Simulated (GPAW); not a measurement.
PbO (Litharge):

```
Pb O
1.0
     3.99000    0.00000    0.00000
     0.00000    3.99000    0.00000
     0.00000    0.00000    5.01000
Pb O
2 2
Direct
  0.50000 0.00000 0.76000
  0.00000 0.50000 0.24000
  0.50000 0.50000 0.00000
  0.00000 0.00000 0.00000
```

Base run:

- Program: GPAW 26.7.0
- Functional: PBE
- Potentials or basis: GPAW PAW data sets (gpaw-data 1.2.1)
- Cutoff: 650 eV
- Basis: pw
- k mesh: 6 × 6 × 5
- Occupations: fermi-dirac, width 0.05 eV
- Spin: no spin polarisation

Its results: band gap on the k mesh 1.13 eV, indirect (least direct gap 2.14 eV); pressure 1.2 GPa; largest force 0.080 eV/Å.

Q: The run is repeated on the same cell with these changes: functional from PBE to LDA; potentials or basis from GPAW PAW data sets (gpaw-data 1.2.1) to the program's PAW data sets (release 1.2.1) made for this functional; cutoff from 650 eV to 600 eV. What comes out?

A: Band gap on the k mesh 1.10 eV, indirect (least direct gap 2.07 eV); pressure -6.6 GPa; largest force 0.668 eV/Å.

Caveats: the cutoff is short for stress and forces, so pressures can be off by a GPa or more; spin-orbit coupling is left out, which as a rule narrows the gap of such compounds by several tenths of an eV; an odd mesh through Γ misses points on the zone boundary, where band edges often lie.

Wall-clock times with 4 atoms in the input: LDA single point, 27 s on one thread of Intel Xeon 6975P-C (Granite Rapids); PBE single point, 56 s on one thread of Arm Neoverse V1. The times give a sense of scale, and aren't a controlled comparison. The hosts were shared with other jobs, which can slow a run.
